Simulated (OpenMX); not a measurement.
The system is TaSe2.

```xyz
3
Lattice="3.5098 0.0000 0.0000 -1.7549 3.0396 0.0000 0.0000 0.0000 6.5996" Properties=species:S:1:pos:R:3 pbc="T T T"
Ta    0.0000    0.0000    0.0000
Se    0.0000    2.0264    1.6275
Se    1.7549    1.0132    4.9721
```

The cell is a database's computed one.

| Property | Result |
| --- | --- |
| Program | OpenMX 3.8.5 |
| Task | single point |
| Functional | PBE |
| Potentials or basis | OpenMX 2013 PBE set, Ta7.0-s3p2d2f1, Se7.0-s3p2d2, grid cutoff 350 Ry |
| k mesh | 9 × 9 × 5 |
| Occupations | fermi-dirac, width 0.05 eV |
| Spin | no spin polarisation |

On this cell: pressure 1.4 GPa; largest force 0.354 eV/Å; band gap on the k mesh none (metal or under the smearing width).

The same run follows on a disturbed copy (atoms moved at random, drawn with an rms of 0.05 Å):

```xyz
3
Lattice="3.5098 0.0000 0.0000 -1.7549 3.0396 0.0000 0.0000 0.0000 6.5996" Properties=species:S:1:pos:R:3 pbc="T T T"
Ta   -0.0434   -0.0292   -0.0185
Se   -0.0482    2.0624    1.6143
Se    1.7540    1.0177    4.9785
```

**Question.** What does the disturbed cell give?

**Answer.** The energy (extrapolated to zero smearing) moves by +8.6 meV/atom; pressure 2.2 GPa; largest force 0.722 eV/Å; band gap on the k mesh none (metal or under the smearing width).

Forces on the atoms (eV/Å):
```
Ta   0.136  0.341  0.316
Se   0.104 -0.267  0.363
Se  -0.240 -0.075 -0.677
```

Caveats: the basis of atomic orbitals isn't converged, which shifts pressures, moduli and gaps; this functional lacks dispersion, which binds the layers, so the pressure and a relaxed spacing across them are unreliable (some runs).

Cost: of two timed runs behind this (PBE single point; inputs of 3 atoms), the shorter needed 2.1 min of wall time and the longer 2.2 min, on one thread of Arm Neoverse V1. Launch command: `openmx TaSe2.dat -nt 1 > TaSe2.std`. The hosts were shared, so the times are rough.
